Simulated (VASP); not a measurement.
# TiSe (P1) in VASP: reference runs

Aim: a first look at TiSe with PBE, on the cell as given.

All numbers are computed with VASP 6.6.1; they aren't measurements. Logs are shortened: lines on timing, memory, paths and dates and some standing lists are left out, and cuts for length are marked.

## (1) The cell of the first run

The typed cell holds 8 atoms: a = 4.397 Å, b = 6.947 Å, c = 6.853 Å, α = 108.21°, β = 84.74°, γ = 91.08°.

The cell comes from a database or a generator and needn't be the stable form of this composition.

## (2) Single point, PBE

INCAR

```
SYSTEM = TiSe
PREC = Accurate
ENCUT = 520
EDIFF = 1E-7
ISMEAR = -1
SIGMA = 0.05
LREAL = .False.
LASPH = .True.
NELM = 60
ALGO = Normal
ISIF = 2
LWAVE = .False.
LCHARG = .False.
GGA = PE
NBANDS = 46
```

KPOINTS

```
Automatic mesh
0
Gamma
  6 4 4
  0 0 0
```

POSCAR

```
TiSe
1.0
   -4.3931314800      0.1301869000     -0.1410288700
    0.0718007200      4.0871683400      5.6166241300
   -0.3321745300      3.9994190000     -5.5553570600
Ti Se
4 4
Direct
    0.5015011800      0.2410558200      0.2340886600
    0.5007360000      0.7568461700      0.7456783600
    0.0114562600      0.0011836300      0.0058000400
    0.9999992100      0.4927757000      0.4976108500
    0.4475083500      0.1178111100      0.9041416700
    0.5180908300      0.6142400300      0.3908589100
    0.0318096900      0.6422829900      0.8659168200
    0.9888984800      0.1338045500      0.3559046800
```

Potentials or basis: VASP PAW PBE potentials, release 64 (Ti_sv, Se).

Launch:

```bash
cat potpaw_PBE.64/Ti_sv/POTCAR potpaw_PBE.64/Se/POTCAR > POTCAR
mpirun -np 1 vasp_std > vasp.out
```

OUTCAR:

```text
SYSTEM = TiSe
   PREC = Accurate
   ENCUT = 520
   EDIFF = 1E-7
   ISMEAR = -1
   LREAL = .False.
   LASPH = .True.
   NELM = 60
   ISIF = 2
   GGA = PE

 ion  position               nearest neighbor table
   1  0.502  0.241  0.234-   5 2.19   6 2.48   8 2.51   8 2.57   3 2.85
   2  0.501  0.757  0.746-   6 2.32   7 2.37   5 2.41   7 2.76   3 2.87
   3  0.011  0.001  0.006-   5 2.21   8 2.28   7 2.38   5 2.83   1 2.85   2 2.87
   4  1.000  0.493  0.498-   8 2.38   7 2.43   6 2.54   6 2.54
   5  0.448  0.118  0.904-   1 2.19   3 2.21   2 2.41   3 2.83
   6  0.518  0.614  0.391-   2 2.32   1 2.48   4 2.54   4 2.54
   7  0.032  0.642  0.866-   2 2.37   3 2.38   4 2.43   2 2.76
   8  0.989  0.134  0.356-   3 2.28   4 2.38   1 2.51   1 2.57

  LATTYP: Found a triclinic cell.
 ALAT       =     6.8532973319
 B/A-ratio  =     1.0136280895
 C/A-ratio  =     0.6416359780
 COS(alpha) =     0.0188379588
 COS(beta)  =     0.0916979614
 COS(gamma) =     0.3125520478

  Lattice vectors:

 A1 = (  -0.3321745300,   3.9994190000,  -5.5553570600)
 A2 = (  -0.0718007200,  -4.0871683400,  -5.6166241300)
 A3 = (  -4.3931314800,   0.1301869000,  -0.1410288700)

Analysis of symmetry for initial positions (statically):
=====================================================================
 Subroutine PRICEL returns:
 Original cell was already a primitive cell.

 Routine SETGRP: Setting up the symmetry group for a
 triclinic supercell.

 Subroutine GETGRP returns: Found  1 space group operations
 (whereof  1 operations were pure point group operations)
 out of a pool of  2 trial point group operations.

The static configuration has the point symmetry C_1 .

Analysis of symmetry for dynamics (positions and initial velocities):
=====================================================================
 Subroutine PRICEL returns:
 Original cell was already a primitive cell.

 Routine SETGRP: Setting up the symmetry group for a
 triclinic supercell.

 Subroutine GETGRP returns: Found  1 space group operations
 (whereof  1 operations were pure point group operations)
 out of a pool of  2 trial point group operations.

The dynamic configuration has the point symmetry C_1 .

 Subroutine INISYM returns: Found  1 space group operations
 (whereof  1 operations are pure point group operations),
 and found     1 'primitive' translations

----------------------------------------------------------------------------------------

                                     Primitive cell

  volume of cell :     198.0100

  direct lattice vectors                    reciprocal lattice vectors
    -4.393131480  0.130186900 -0.141028870    -0.228114249 -0.007407810  0.008306722
     0.071800720  4.087168340  5.616624130     0.000804006  0.123016828  0.088514341
    -0.332174530  3.999419000 -5.555357060     0.006603804  0.124561571 -0.090726788

  length of vectors
     4.397322136  6.946694682  6.853297332     0.228385612  0.151553869  0.154241840

  position of ions in fractional coordinates (direct lattice)
     0.501501180  0.241055820  0.234088660
     0.500736000  0.756846170  0.745678360
     0.011456260  0.001183630  0.005800040
     0.999999210  0.492775700  0.497610850
     0.447508350  0.117811110  0.904141670
     0.518090830  0.614240030  0.390858910
     0.031809690  0.642282990  0.865916820
     0.988898480  0.133804550  0.355904680

  ion indices of the primitive-cell ions
   primitive index   ion index
                 1           1
                 2           2
                 3           3
                 4           4
                 5           5
                 6           6
                 7           7
                 8           8

----------------------------------------------------------------------------------------

 KPOINTS: Automatic mesh

Automatic generation of k-mesh.
 Grid dimensions read from file:
 generate k-points for:    6    4    4

 Generating k-lattice:

  Cartesian coordinates                     Fractional coordinates (reciprocal lattice)
    -0.038019041 -0.001234635  0.001384454     0.166666667  0.000000000  0.000000000
     0.000201001  0.030754207  0.022128585     0.000000000  0.250000000  0.000000000
     0.001650951  0.031140393 -0.022681697     0.000000000  0.000000000  0.250000000

  Length of vectors
     0.038064269  0.037888467  0.038560460

  Shift w.r.t. Gamma in fractional coordinates (k-lattice)
     0.000000000  0.000000000  0.000000000

 Subroutine IBZKPT returns following result:
 ===========================================

 Found     52 irreducible k-points:

 Following reciprocal coordinates:
            Coordinates               Weight
  0.000000  0.000000  0.000000      1.000000
  0.166667 -0.000000  0.000000      2.000000
  0.333333 -0.000000  0.000000      2.000000
  0.500000  0.000000  0.000000      1.000000
 -0.000000  0.250000  0.000000      2.000000
  0.166667  0.250000  0.000000      2.000000
[... 16 lines left out ...]
  0.333333  0.250000  0.250000      2.000000
  0.500000  0.250000  0.250000      2.000000
 [... further k-points ...]
   k-points           NKPTS =     52   k-points in BZ     NKDIM =     52   number of bands    NBANDS=     46
   number of dos      NEDOS =    301   number of ions     NIONS =      8
   total plane-waves  NPLWV = 104976
   dimension x,y,z NGX =    36 NGY =   54 NGZ =   54
   dimension x,y,z NGXF=    72 NGYF=  108 NGZF=  108
   ions per type =               4   4
   NGX,Y,Z   is equivalent  to a cutoff of  13.61, 12.92, 13.10 a.u.
   NGXF,Y,Z  is equivalent  to a cutoff of  27.22, 25.85, 26.20 a.u.
 SYSTEM =  TiSe
   PREC   = accura    normal or accurate (medium, high low for compatibility)
   ISTART =      0    job   : 0-new  1-cont  2-samecut
   ICHARG =      2    charge: 1-file 2-atom 10-const
   ISPIN  =      1    spin polarized calculation?
   LNONCOLLINEAR =      F non collinear calculations
   LSORBIT =      F    spin-orbit coupling
   LASPH  =      T    aspherical Exc in radial PAW
   ENCUT  =  520.0 eV  38.22 Ry    6.18 a.u.   8.18 12.92 12.74*2*pi/ulx,y,z
   NELM   =     60;   NELMIN=  2; NELMDL= -5     # of ELM steps
   EDIFF  = 0.1E-06   stopping-criterion for ELM
   LREAL  =      F    real-space projection
   EDIFFG = 0.1E-05   stopping-criterion for IOM
   NSW    =      0    number of steps for IOM
   IBRION =     -1    ionic relax: 0-MD 1-quasi-New 2-CG
   NFREE  =      0    steps in history (QN), initial steepest desc. (CG)
   ISIF   =      2    stress and relaxation
   ISYM   =      2    0-nonsym 1-usesym 2-fastsym
   POTIM  = 0.5000    time-step for ionic-motion
   TEBEG  =    0.0;   TEEND  =   0.0 temperature during run
   PSTRESS=    0.0 pullay stress
   NELECT =      72.0000    total number of electrons
   NUPDOWN=      -1.0000    fix difference up-down
   EMIN   =  10.00;   EMAX   =-10.00  energy-range for DOS
   EFERMI =   0.00;   METHOD = LEGACY
   ISMEAR =    -1;   SIGMA  =   0.05  broadening in eV -4-tet -1-fermi 0-gaus
   EFERMI_NEDOS =   21; number of points for ismear=-14 and -15
   IALGO  =     38    algorithm
   IMIX   =      4    mixing-type and parameters
     AMIX     =   0.40;   BMIX     =  1.00
     AMIX_MAG =   1.60;   BMIX_MAG =  1.00
  volume/ion in A,a.u.               =      24.75       167.03
  Fermi-wavevector in a.u.,A,eV,Ry     =   1.168485  2.208117 18.576822  1.365358
  Thomas-Fermi vector in A             =   2.304971
   LORBIT       =      0    0 simple, 1 ext, 2 COOP (PROOUT), +10 PAW based schemes
   GGA     = PE    functional components
   LHFCALC =     F    Hartree Fock is set to
   AEXX    =    0.0000 exact exchange contribution
   IVDW    =     0    specifies the selected vdW correction
   LEPSILON=     F    determine dielectric tensor
   LRPA    =     F    only Hartree local field effects (RPA)
 non-spin polarized calculation
  energy-cutoff  :      520.00
  volume of cell :      198.01
 maximum number of plane-waves:      5355
 NGX is ok and might be reduce to    36
   NGX = 17   NGY = 25   NGZ = 25

 number of electron      71.9999998 magnetization

 Free energy of the ion-electron system (eV)
  ---------------------------------------------------
  ext. energy  EPLUGINS =         0.00000000
  ---------------------------------------------------
  free energy    TOTEN  =       -49.56560582 eV

  energy without entropy =      -49.50122830  energy(sigma->0) =      -49.53341706

 E-fermi :   4.7390     XC(G=0):  -9.0450

 val. band max:        4.7388029148   @ k =   0.3333  -0.2500   0.2500
 cond. band min:       4.7389997871   @ k =  -0.0000   0.2500   0.0000
 fundamental gap:      0.0001968722
 Fermi energy:         4.7389537303

 k-point     1 :       0.0000    0.0000    0.0000
  band No.  band energies     occupation
      1     -52.5468      2.00000
      2     -52.4305      2.00000
      3     -52.3915      2.00000
      4     -52.2524      2.00000
      5     -29.0200      2.00000
      6     -28.9198      2.00000
[... 38 lines left out ...]
     45       6.5265      0.00000
     46       7.0001      0.00000

 k-point     2 :       0.1667   -0.0000    0.0000
  band No.  band energies     occupation
      1     -52.5460      2.00000
      2     -52.4305      2.00000
      3     -52.3906      2.00000
      4     -52.2538      2.00000
      5     -29.0184      2.00000
      6     -28.9219      2.00000
[... 38 lines left out ...]
     45       6.5822      0.00000
     46       6.6803      0.00000

 k-point     3 :       0.3333   -0.0000    0.0000
  band No.  band energies     occupation
      1     -52.5444      2.00000
      2     -52.4307      2.00000
      3     -52.3889      2.00000
      4     -52.2566      2.00000
      5     -29.0157      2.00000
      6     -28.9409      2.00000
[... 1018 lines left out ...]
     45       6.5879      0.00000
     46       6.7262      0.00000

 k-point    24 :       0.5000    0.2500    0.2500
  band No.  band energies     occupation
      1     -52.5436      2.00000
      2     -52.4307      2.00000
      3     -52.3881      2.00000
      4     -52.2580      2.00000
      5     -29.0138      2.00000
      6     -28.9351      2.00000
[... 38 lines left out ...]
     45       6.4324      0.00000
     46       6.6098      0.00000

 [... further k-points ...]

------------------------ aborting loop because EDIFF is reached ----------------------------------------

  FORCE on cell =-STRESS in cart. coord.  units (eV):
  Direction    XX          YY          ZZ          XY          YZ          ZX
  --------------------------------------------------------------------------------------
  -------------------------------------------------------------------------------------
  Total        4.6390175     21.8908210     11.9927591      0.8612593     -5.1016940     -7.1485644
  in kB       37.5361196    177.1272619     97.0381412      6.9687883    -41.2798174    -57.8418526
  external PRESSURE =     103.9005076 kB  Pullay stress =       0.0000000 kB

 VOLUME and BASIS-vectors are now :
 -----------------------------------------------------------------------------
  energy-cutoff  :      520.00
  volume of cell :      198.01
      direct lattice vectors                 reciprocal lattice vectors
    -4.393131480  0.130186900 -0.141028870    -0.228114249 -0.007407810  0.008306722
     0.071800720  4.087168340  5.616624130     0.000804006  0.123016828  0.088514341
    -0.332174530  3.999419000 -5.555357060     0.006603804  0.124561571 -0.090726788

 POSITION                                       TOTAL-FORCE (eV/Angst)
 -----------------------------------------------------------------------------------
     -2.26361      1.98674     -0.01725        -0.488323      3.493670     -2.479329
     -2.39315      6.14083      0.03779        -1.739177      0.670138     -1.218205
     -0.05217      0.02953     -0.02719         3.940893     -1.196222      0.470215
     -4.52304      4.13440     -0.13770        -0.183166      0.358647      1.071674
     -2.25784      4.15581     -4.42424        -3.576500     -2.603843      4.635723
     -2.36177      4.14116      1.20553        -0.071290     -1.337128      1.508392
     -0.38126      6.09242     -1.20750         1.839043     -0.523074     -1.710672
     -4.45298      2.09904     -1.36511         0.278520      1.137812     -2.277797
 -----------------------------------------------------------------------------------
    total drift:                                0.000337      0.000156     -0.000348

  FREE ENERGIE OF THE ION-ELECTRON SYSTEM (eV)
  ---------------------------------------------------
  free  energy   TOTEN  =       -49.5656058185 eV

  energy  without entropy=      -49.5012282988  energy(sigma->0) =      -49.53341706
```

Run time: 12 min. Hardware: 1 thread of Intel Xeon Platinum 8375C at 2.90GHz (Ice Lake), shared host; peak memory 0.54 GiB.

Results:

- Free energy: -49.5656 eV
- Pressure: 10.4 GPa
- Largest force: 6.408 eV/Å
- Band gap on the k mesh: none (metal or under the smearing width)

Forces on the atoms (eV/Å):
```
Ti  -0.488  3.494 -2.479
Ti  -1.739  0.670 -1.218
Ti   3.941 -1.196  0.470
Ti  -0.183  0.359  1.072
Se  -3.576 -2.604  4.636
Se  -0.071 -1.337  1.508
Se   1.839 -0.523 -1.711
Se   0.279  1.138 -2.278
```

Caveat: forces of over 1 eV/Å show positions far from the minimum, so gaps and moduli don't describe the material at rest.
